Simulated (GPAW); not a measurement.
# Co (P-3m1) in GPAW: a series of runs

The runs below take Co through relaxation of cell and atoms, with PBEsol, PBEsol+D3, PBEsol+D3(BJ), PBEsol+D3(BJ)+ATM, PBEsol+D4.

Program: GPAW 26.7.0. These are calculated values, not measurements. Logs are shortened: lines on timing, memory, paths and dates and some standing lists are left out, and cuts for length are marked. The log counts tension as positive stress, the text compression.

## 1. Starting point

It takes space group P-3m1 (No. 164, trigonal). The conventional cell has a = 2.487 Å, b = 2.487 Å, c = 4.063 Å, α = 90.00°, β = 90.00°, γ = 120.00°. Co (site symmetry 3m) has 12 Co at 2.42 to 2.55 Å as nearest neighbours.

## 2. Relaxation of cell and atoms, PBEsol, collinear spin, ferromagnetic start

Contents of run.py:

```python
from ase import Atoms
from ase.filters import FrechetCellFilter
from ase.io import write
from ase.optimize import BFGS
from gpaw import GPAW, PW, setup_paths

setup_paths.insert(0, '.')

atoms = Atoms(['Co', 'Co'],
              cell=[[2.4873648738, 0.0, 0.0],
                    [-1.2436824369, 2.1541211692, 0.0],
                    [0.0, 0.0, 4.0632895034]],
              scaled_positions=[[0.3333333333, 0.6666666667, 0.740139],
                                [0.6666666667, 0.3333333333, 0.259861]],
              pbc=True)
atoms.set_initial_magnetic_moments([2.0, 2.0])

calc = GPAW(mode=PW(600),
            xc='PBEsol',
            kpts={'size': (9, 9, 5), 'gamma': True},
            occupations={'name': 'fermi-dirac', 'width': 0.05},
            nbands=21,
            convergence={'density': 1e-05, 'forces': 0.0001},
            maxiter=150,
            txt='gpaw.txt')
atoms.calc = calc
opt = BFGS(FrechetCellFilter(atoms), trajectory='relax.traj', logfile='-')
done = opt.run(fmax=0.02, steps=60)
calc.write('gs.gpw')
write('result.traj', atoms)
print('Converged:', done)
print('Cell:', atoms.cell.cellpar().round(4))
print('Volume:', round(atoms.get_volume(), 4))
print(atoms.get_scaled_positions().round(5))
```

Potentials or basis: PAW data sets generated in the run's folder for this functional, pw.

Run with:

```
$ gpaw-setup -f PBEsol Co
$ OMP_NUM_THREADS=1 python run.py
```

gpaw.txt:

```text
__  _  _
 | _ |_)|_||  |
 |__||  | ||/\| - 26.7.0

Input parameters:
  mode=PW(ecut=600.0),
  convergence={'density': 1e-05, 'forces': 0.0001},
  kpts=MonkhorstPack(size=(9, 9, 5), gamma=True),
  maxiter=150,
  nbands=21,
  occupations=Occupations(name='fermi-dirac', width=0.05),
  xc=XC(name='PBEsol')

Diagonalizing LCAO Hamiltonian
Converting LCAO to pw mode

        Co

          Co

Atoms  # Å, Bohr magnetons
|   | symbol |         x |        y |        z |    initial magnetic moments |
|---|--------|-----------|----------|----------|-----------------------------|
| 0 |     Co | -0.000000 | 1.436081 | 3.007399 | ( 0.0000,  0.0000,  2.0000) |
| 1 |     Co |  1.243682 | 0.718040 | 1.055890 | ( 0.0000,  0.0000,  2.0000) |

Unit cell  # Å
| periodic |         x |        y |        z |  lengths |     angles |
|----------|-----------|----------|----------|----------|------------|
|      yes |  2.487365 | 0.000000 | 0.000000 | 2.487365 |  90.000000 |
|      yes | -1.243682 | 2.154121 | 0.000000 | 2.487365 |  90.000000 |
|      yes |  0.000000 | 0.000000 | 4.063290 | 4.063290 | 120.000000 |

Number of symmetries: 12
Symmetry operations  # r_c * U_cc + t_c -> r_c
|    | kind |            matrix            |
|----|------|------------------------------|
|  0 |  σ   |  1, 1, 0,  0,-1, 0,  0, 0, 1 |
|  1 |  S6  |  1, 1, 0, -1, 0, 0,  0, 0,-1 |
|  2 |  E   |  1, 0, 0,  0, 1, 0,  0, 0, 1 |
|  3 |  C2  |  1, 0, 0, -1,-1, 0,  0, 0,-1 |
|  4 |  C2  |  0, 1, 0,  1, 0, 0,  0, 0,-1 |
|  5 |  C3  |  0, 1, 0, -1,-1, 0,  0, 0, 1 |
|  6 |  S6  |  0,-1, 0,  1, 1, 0,  0, 0,-1 |
|  7 |  σ   |  0,-1, 0, -1, 0, 0,  0, 0, 1 |
[... 162 lines left out ...]
|          3 |         7.865 |     1.000 |         9.425 |     1.000 |
|          4 |         7.865 |     1.000 |         9.425 |     1.000 |
|          5 |         8.163 |     1.000 |         9.748 |     1.000 |
|          6 |         8.163 |     1.000 |         9.748 |     1.000 |
|          7 |         8.582 |     1.000 |        10.112 |     0.999 |
|          8 |         8.582 |     1.000 |        10.321 |     0.950 |
[... 8 lines left out ...]
|         17 |        35.875 |     0.000 |        35.696 |     0.000 |
|         18 |        36.170 |     0.000 |        36.517 |     0.000 |
|        ... |               |           |               |           |
|         20 |        40.657 |     0.000 |        41.006 |     0.000 |

No gap
No difference between direct/indirect transitions

Stress tensor  # eV/Ang^3
|        x |         y |         z |
|----------|-----------|-----------|
| 0.063388 |  0.000000 |  0.000000 |
| 0.000000 |  0.063388 | -0.000000 |
| 0.000000 | -0.000000 |  0.067363 |

Forces  # eV/Ang
|        x |        y |        z |
|----------|----------|----------|
| -0.00000 |  0.00000 |  0.48890 |  # Co   0
|  0.00000 | -0.00000 | -0.48890 |  # Co   1

Interpolating wave functions to new cell

        Co

          Co

Atoms  # Å, Bohr magnetons
|   | symbol |         x |        y |        z |    initial magnetic moments |
|---|--------|-----------|----------|----------|-----------------------------|
| 0 |     Co | -0.000000 | 1.429020 | 2.998636 | ( 0.0000,  0.0000,  1.6185) |
| 1 |     Co |  1.237568 | 0.714510 | 1.043427 | ( 0.0000,  0.0000,  1.6185) |
[... 445 lines left out ...]
        Co

          Co

Atoms  # Å, Bohr magnetons
|   | symbol |         x |        y |        z |    initial magnetic moments |
|---|--------|-----------|----------|----------|-----------------------------|
| 0 |     Co | -0.000000 | 1.412533 | 2.979947 | ( 0.0000,  0.0000,  1.5864) |
| 1 |     Co |  1.223289 | 0.706266 | 1.004046 | ( 0.0000,  0.0000,  1.5864) |

Unit cell  # Å
| periodic |         x |        y |         z |  lengths |     angles |
|----------|-----------|----------|-----------|----------|------------|
|      yes |  2.446579 | 0.000000 | -0.000000 | 2.446579 |  90.000000 |
|      yes | -1.223289 | 2.118799 |  0.000000 | 2.446579 |  90.000000 |
|      yes | -0.000000 | 0.000000 |  3.983993 | 3.983993 | 120.000000 |

Number of symmetries: 12
Symmetry operations  # r_c * U_cc + t_c -> r_c
|    | kind |            matrix            |
|----|------|------------------------------|
|  0 |  σ   |  1, 1, 0,  0,-1, 0,  0, 0, 1 |
|  1 |  S6  |  1, 1, 0, -1, 0, 0,  0, 0,-1 |
|  2 |  E   |  1, 0, 0,  0, 1, 0,  0, 0, 1 |
|  3 |  C2  |  1, 0, 0, -1,-1, 0,  0, 0,-1 |
|  4 |  C2  |  0, 1, 0,  1, 0, 0,  0, 0,-1 |
|  5 |  C3  |  0, 1, 0, -1,-1, 0,  0, 0, 1 |
|  6 |  S6  |  0,-1, 0,  1, 1, 0,  0, 0,-1 |
|  7 |  σ   |  0,-1, 0, -1, 0, 0,  0, 0, 1 |
|  8 |  σ   | -1, 0, 0,  1, 1, 0,  0, 0, 1 |
|  9 |  i   | -1, 0, 0,  0,-1, 0,  0, 0,-1 |
| 10 |  C3  | -1,-1, 0,  1, 0, 0,  0, 0, 1 |
| 11 |  C2  | -1,-1, 0,  0, 1, 0,  0, 0,-1 |
[... 155 lines left out ...]
|          3 |         8.581 |     1.000 |        10.114 |     1.000 |
|          4 |         8.581 |     1.000 |        10.114 |     1.000 |
|          5 |         8.918 |     1.000 |        10.502 |     1.000 |
|          6 |         8.918 |     1.000 |        10.502 |     1.000 |
|          7 |         9.325 |     1.000 |        10.838 |     0.999 |
|          8 |         9.325 |     1.000 |        11.010 |     0.984 |
[... 8 lines left out ...]
|         17 |        37.224 |     0.000 |        37.059 |     0.000 |
|         18 |        37.791 |     0.000 |        38.155 |     0.000 |
|        ... |               |           |               |           |
|         20 |        41.754 |     0.000 |        42.583 |     0.000 |

No gap
No difference between direct/indirect transitions

Stress tensor  # eV/Ang^3
|         x |         y |        z |
|-----------|-----------|----------|
| -0.009876 |  0.000000 | 0.000000 |
|  0.000000 | -0.009876 | 0.000000 |
| -0.000000 |  0.000000 | 0.000373 |

Forces  # eV/Ang
|        x |        y |        z |
|----------|----------|----------|
| -0.00000 |  0.00000 |  0.12886 |  # Co   0
|  0.00000 | -0.00000 | -0.12886 |  # Co   1

Interpolating wave functions to new cell

        Co

          Co

Atoms  # Å, Bohr magnetons
|   | symbol |         x |        y |        z |    initial magnetic moments |
|---|--------|-----------|----------|----------|-----------------------------|
| 0 |     Co | -0.000000 | 1.415101 | 2.984222 | ( 0.0000,  0.0000,  1.5893) |
| 1 |     Co |  1.225513 | 0.707550 | 1.000554 | ( 0.0000,  0.0000,  1.5893) |
[... 404 lines left out ...]
|          3 |         8.519 |     1.000 |        10.054 |     1.000 |
|          4 |         8.519 |     1.000 |        10.054 |     1.000 |
|          5 |         8.859 |     1.000 |        10.446 |     1.000 |
|          6 |         8.859 |     1.000 |        10.446 |     1.000 |
|          7 |         9.248 |     1.000 |        10.806 |     0.999 |
|          8 |         9.248 |     1.000 |        10.929 |     0.987 |
[... 8 lines left out ...]
|         17 |        37.193 |     0.000 |        37.008 |     0.000 |
|         18 |        37.580 |     0.000 |        37.943 |     0.000 |
|        ... |               |           |               |           |
|         20 |        41.692 |     0.000 |        42.413 |     0.000 |

No gap
No difference between direct/indirect transitions

Stress tensor  # eV/Ang^3
|        x |         y |         z |
|----------|-----------|-----------|
| 0.000136 | -0.000000 |  0.000000 |
| 0.000000 |  0.000136 | -0.000000 |
| 0.000000 | -0.000000 |  0.003469 |

Forces  # eV/Ang
|        x |        y |        z |
|----------|----------|----------|
|  0.00000 |  0.00000 |  0.00518 |  # Co   0
| -0.00000 | -0.00000 | -0.00518 |  # Co   1

Interpolating wave functions to new cell

        Co

          Co

Atoms  # Å, Bohr magnetons
|   | symbol |         x |        y |        z |    initial magnetic moments |
|---|--------|-----------|----------|----------|-----------------------------|
| 0 |     Co | -0.000000 | 1.416141 | 2.984965 | ( 0.0000,  0.0000,  1.5904) |
| 1 |     Co |  1.226414 | 0.708071 | 0.994464 | ( 0.0000,  0.0000,  1.5904) |

Unit cell  # Å
| periodic |         x |        y |         z |  lengths |     angles |
|----------|-----------|----------|-----------|----------|------------|
|      yes |  2.452828 | 0.000000 | -0.000000 | 2.452828 |  90.000000 |
|      yes | -1.226414 | 2.124212 |  0.000000 | 2.452828 |  90.000000 |
|      yes |  0.000000 | 0.000000 |  3.979429 | 3.979429 | 120.000000 |

Number of symmetries: 12
Symmetry operations  # r_c * U_cc + t_c -> r_c
|    | kind |            matrix            |
|----|------|------------------------------|
|  0 |  σ   |  1, 1, 0,  0,-1, 0,  0, 0, 1 |
|  1 |  S6  |  1, 1, 0, -1, 0, 0,  0, 0,-1 |
|  2 |  E   |  1, 0, 0,  0, 1, 0,  0, 0, 1 |
|  3 |  C2  |  1, 0, 0, -1,-1, 0,  0, 0,-1 |
|  4 |  C2  |  0, 1, 0,  1, 0, 0,  0, 0,-1 |
|  5 |  C3  |  0, 1, 0, -1,-1, 0,  0, 0, 1 |
|  6 |  S6  |  0,-1, 0,  1, 1, 0,  0, 0,-1 |
|  7 |  σ   |  0,-1, 0, -1, 0, 0,  0, 0, 1 |
|  8 |  σ   | -1, 0, 0,  1, 1, 0,  0, 0, 1 |
|  9 |  i   | -1, 0, 0,  0,-1, 0,  0, 0,-1 |
| 10 |  C3  | -1,-1, 0,  1, 0, 0,  0, 0, 1 |
| 11 |  C2  | -1,-1, 0,  0, 1, 0,  0, 0,-1 |
[... 174 lines left out ...]
No gap
No difference between direct/indirect transitions

Stress tensor  # eV/Ang^3
|         x |         y |         z |
|-----------|-----------|-----------|
| -0.000336 |  0.000000 |  0.000000 |
|  0.000000 | -0.000336 | -0.000000 |
|  0.000000 | -0.000000 |  0.002018 |

Forces  # eV/Ang
|        x |       y |        z |
|----------|---------|----------|
|  0.00000 | 0.00000 | -0.00623 |  # Co   0
| -0.00000 | 0.00000 |  0.00623 |  # Co   1

Interpolating wave functions to new cell

        Co

          Co

Atoms  # Å, Bohr magnetons
|   | symbol |         x |        y |        z |    initial magnetic moments |
|---|--------|-----------|----------|----------|-----------------------------|
| 0 |     Co | -0.000000 | 1.416158 | 2.984070 | ( 0.0000,  0.0000,  1.5900) |
| 1 |     Co |  1.226429 | 0.708079 | 0.994080 | ( 0.0000,  0.0000,  1.5900) |

Unit cell  # Å
| periodic |         x |         y |         z |  lengths |     angles |
|----------|-----------|-----------|-----------|----------|------------|
|      yes |  2.452858 | -0.000000 | -0.000000 | 2.452858 |  90.000000 |
|      yes | -1.226429 |  2.124237 |  0.000000 | 2.452858 |  90.000000 |
|      yes |  0.000000 |  0.000000 |  3.978150 | 3.978150 | 120.000000 |
[... 171 lines left out ...]
|          3 |         8.530 |     1.000 |        10.064 |     1.000 |
|          4 |         8.530 |     1.000 |        10.064 |     1.000 |
|          5 |         8.871 |     1.000 |        10.457 |     1.000 |
|          6 |         8.871 |     1.000 |        10.457 |     1.000 |
|          7 |         9.258 |     1.000 |        10.827 |     0.999 |
|          8 |         9.258 |     1.000 |        10.937 |     0.988 |
[... 8 lines left out ...]
|         17 |        37.239 |     0.000 |        37.053 |     0.000 |
|         18 |        37.590 |     0.000 |        37.953 |     0.000 |
|        ... |               |           |               |           |
|         20 |        41.702 |     0.000 |        42.431 |     0.000 |

No gap
No difference between direct/indirect transitions

Stress tensor  # eV/Ang^3
|         x |         y |        z |
|-----------|-----------|----------|
| -0.000581 |  0.000000 | 0.000000 |
|  0.000000 | -0.000581 | 0.000000 |
|  0.000000 |  0.000000 | 0.001064 |

Forces  # eV/Ang
|       x |        y |        z |
|---------|----------|----------|
| 0.00000 |  0.00000 | -0.00732 |  # Co   0
| 0.00000 | -0.00000 |  0.00732 |  # Co   1

# Writing to gs.gpw (mode='')
```

Run time: 77 s. Hardware: 1 thread of AMD EPYC 9R45 (Zen 5), shared host; peak memory 0.31 GiB.

What came out:

| Item | Value |
| --- | --- |
| Free energy | -17.9402 eV |
| Relaxed volume | 10.36 Å³/atom |
| Relaxed cell | a = 2.453 Å, b = 2.453 Å, c = 3.978 Å, α = 90.00°, β = 90.00°, γ = 120.00° |
| Space group after relaxing (to 0.05 Å) | P6_3/mmc (No. 194) |
| Energy gained by relaxing | 23.6 meV/atom |
| Ionic steps | 8 |
| Pressure after relaxing | 0.0 GPa |
| Largest force after relaxing | 0.007 eV/Å |
| Band gap on the k mesh | none (metal or under the smearing width) |
| Net moment | 3.05 μB per cell |
| Site moments | Co +1.59 μB |

Forces in eV/Å, atoms in the order of the input:
```
Co   0.000  0.000 -0.007
Co   0.000  0.000  0.007
```

Stress tensor (GPa, compression positive):
```
 0.09  0.00  0.00
 0.00  0.09  0.00
 0.00  0.00 -0.17
```

Step by step:
```
step  energy change (eV)  largest force (eV/Å)  pressure (GPa)  volume (Å³)
   1              0.0000                0.4889          -10.37        21.77
   2             -0.0213                0.4308           -7.44        21.45
   3             -0.0418                0.1304            2.72        20.52
   4             -0.0446                0.1289            1.03        20.65
   5             -0.0466                0.0688           -0.01        20.73
   6             -0.0472                0.0052           -0.20        20.74
   7             -0.0472                0.0062           -0.07        20.73
   8             -0.0472                0.0073            0.01        20.73
```

Final structure:
```cif
data_structure
_symmetry_space_group_name_H-M 'P 1'
_symmetry_Int_Tables_number 1
_cell_length_a 2.4529
_cell_length_b 2.4529
_cell_length_c 3.9782
_cell_angle_alpha 90.000
_cell_angle_beta 90.000
_cell_angle_gamma 120.000
_cell_volume 20.73
loop_
_atom_site_label
_atom_site_type_symbol
_atom_site_fract_x
_atom_site_fract_y
_atom_site_fract_z
_atom_site_occupancy
Co1 Co 0.33333 0.66667 0.75011 1
Co2 Co 0.66667 0.33333 0.24989 1
```

Levels at points of the mesh, in eV from the Fermi level:
Spin up:
| k point | band 7 | band 8 | band 9 | band 10 | band 11 | band 12 | band 13 | band 14 | band 15 | band 16 |
| --- | --- | --- | --- | --- | --- | --- | --- | --- | --- | --- |
| (0.00, 0.00, 0.00) | -2.29 | -1.90 | -1.90 | -0.71 | -0.71 | -0.33 | 6.68 | 22.52 | 25.30 | 25.30 |
Spin down:
```
           k point  band 4  band 5  band 6  band 7  band 8  band 9  band 10  band 11
(0.00, 0.00, 0.00)   -1.09   -1.09   -0.70   -0.70   -0.33   -0.22    -0.22     1.09
```

Caveat: each step starts from the last one's moments, so a moment once lost doesn't come back; the real-space grid changes only in steps as the cell moves.

## 3. Relaxation of cell and atoms, PBEsol+D3, collinear spin, ferromagnetic start

Edit run.py of step 2 so:

```diff
@@ -1,2 +1,3 @@
 from ase import Atoms
+from ase.calculators.mixing import SumCalculator
 from ase.filters import FrechetCellFilter
@@ -4,2 +5,3 @@
 from ase.optimize import BFGS
+from dftd3.ase import DFTD3
 from gpaw import GPAW, PW, setup_paths
@@ -25,3 +27,3 @@
             txt='gpaw.txt')
-atoms.calc = calc
+atoms.calc = SumCalculator([calc, DFTD3(method='pbesol', damping='d3zero')])
 opt = BFGS(FrechetCellFilter(atoms), trajectory='relax.traj', logfile='-')
```

Potentials or basis: PAW data sets generated in the run's folder for this functional, pw.

Run with:

```
$ gpaw-setup -f PBEsol Co
$ OMP_NUM_THREADS=1 python run.py
```

It took 75 s on 1 thread of AMD EPYC 9R45 (Zen 5), shared host; peak memory 0.29 GiB.

The run converged. Its results:

```
Free energy                            : -18.5190 eV
Relaxed volume                         : 10.14 Å³/atom
Relaxed cell                           : a = 2.435 Å, b = 2.435 Å, c = 3.950 Å, α = 90.00°, β = 90.00°, γ = 120.00°
Space group after relaxing (to 0.05 Å) : P6_3/mmc (No. 194)
Energy gained by relaxing              : 42.9 meV/atom
Ionic steps                            : 8
Pressure after relaxing                : 0.0 GPa
Largest force after relaxing           : 0.008 eV/Å
Band gap on the k mesh                 : none (metal or under the smearing width)
Net moment                             : 3.03 μB per cell
Site moments                           : Co +1.58 μB
Dispersion energy per atom             : -0.296 eV
```

Forces in eV/Å, atoms in the order of the input:
```
Co   0.000  0.000 -0.008
Co   0.000  0.000  0.008
```

Stress tensor (GPa, compression positive):
```
 0.13  0.00  0.00
 0.00  0.13  0.00
 0.00  0.00 -0.15
```

The path:
```
step  energy change (eV)  largest force (eV/Å)  pressure (GPa)  volume (Å³)
   1              0.0000                0.4874          -15.46        21.77
   2             -0.0422                0.4499          -11.12        21.29
   3             -0.0787                0.1643            3.50        20.04
   4             -0.0831                0.1622            0.79        20.23
   5             -0.0851                0.1002            0.03        20.28
   6             -0.0860                0.0019           -0.22        20.30
   7             -0.0858                0.0070           -0.07        20.29
   8             -0.0858                0.0080            0.04        20.28
```

Final structure:
```xyz
2
Lattice="2.4349 0.0000 0.0000 -1.2174 2.1087 0.0000 0.0000 0.0000 3.9496" Properties=species:S:1:pos:R:3 pbc="T T T"
Co    0.0000    1.4058    2.9626
Co    1.2174    0.7029    0.9870
```

Levels at points of the mesh, in eV from the Fermi level:
Spin up:
```csv
k point,band 8,band 9,band 10,band 11,band 12,band 13,band 14,band 15
"(0.00, 0.00, 0.00)",-1.90,-1.90,-0.67,-0.67,-0.34,6.89,22.73,25.74
```
Spin down:
```
           k point  band 5  band 6  band 7  band 8  band 9  band 10
(0.00, 0.00, 0.00)   -1.13   -0.73   -0.73   -0.33   -0.23    -0.23
```

Caveat: each step starts from the last one's moments, so a moment once lost doesn't come back; the real-space grid changes only in steps as the cell moves; pairwise dispersion overbinds metals, which lowers pressure and volume.

[end of part 1 of 2]
